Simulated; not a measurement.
SrO: the change of energy above lowest point with volume scale

Results calculated with an electronic-structure code, not measured. Free energy against uniform scaling of the volume at fixed shape and fractions; periodic cell, basis, potentials, k mesh and filling as listed.

The cell before it is scaled or strained (space group P6_3/mmc, No. 194):
```
cell vectors (Å)
   3.5533     0.0000     0.0000
  -1.7766     3.0772     0.0000
   0.0000     0.0000     6.2173
atoms (fractions of the cell vectors)
Sr  0.33333  0.66667  0.25000
Sr  0.66667  0.33333  0.75000
O   0.00000  0.00000  0.00000
O   0.00000  0.00000  0.50000
```

Settings of every row: functional PBEsol; dispersion D3(BJ)+ATM; potentials PAW; wave cutoff 435.38 eV; density cutoff 1741.5 eV; k mesh 6x6x4; k shift 0x0x0; occupations fixed; smearing width 0 eV; spin none.

Limits: the cell comes from a prototype or a list of computed structures and needn't be the stable phase.

| row | volume scale | V (Å³/atom) | energy above lowest point (meV/atom) |
| --- | --- | --- | --- |
| 1 | 0.9 | 15.296 | 13.3 |
| 2 | 0.925 | 15.721 | 2.8 |
| 3 | 0.95 | 16.146 | 0 |
| 4 | 0.975 | 16.57 | 3.9 |
| 5 | 1 | 16.995 | 13.7 |
| 6 | 1.025 | 17.42 | 28.4 |
| 7 | 1.05 | 17.845 | 47.5 |
| 8 | 1.075 | 18.27 | ? |
| 9 | 1.1 | 18.695 | 96.6 |

Question: what energy above lowest point should row 8 give?

Worked fit of energy above lowest point. Take u = (V_r/V)^(2/3) − 1 with V_r = 16.782 Å³ an atom, which is twice the finite (Eulerian) strain; such expansions in the strain, on which the Birch-Murnaghan equation of state is built, carry the rest volume and the bulk modulus. The shown rows have u = 0.06376, 0.0445, 0.02609, 0.00851, -0.00837, -0.02457, -0.04012, -0.06944. Least squares give energy above lowest point = 8.1 − 577.3 × u + 10192 × u² + 2212 × u³ meV/atom; a parabola predicts inner rows, each left out in turn, worse (root mean square 0.17 against 0.041 meV/atom). The rows lie off it by 0.0, 0.0, 0.0, 0.0, 0.1, 0.0, 0.0, 0.0. Its lowest point lies at u = 0.0281, or V = 16.1 Å³ an atom, and the curvature there gives the bulk modulus at fixed shape and fractions, B = (4/9)(1 + u)² E″(u)/V = 97 GPa. Letting shape and atoms relax would as a rule lower it, by much in layered, chain or molecular crystals. The withheld row has u = -0.05506, so the fit gives 8.1 − 577.3 × (-0.05506) + 10192 × (-0.05506)² + 2212 × (-0.05506)³ = 70.4 meV/atom.

The calculation gave 70.4 meV/atom. The fit meets it to the printed digit.

Timing: 9 timed runs behind this (inputs of 4 atoms) needed 1.4 to 1.5 s of wall time each (median 1.5 s), on one thread of Arm Neoverse V1. The hosts were shared with other jobs. The program was a development build.
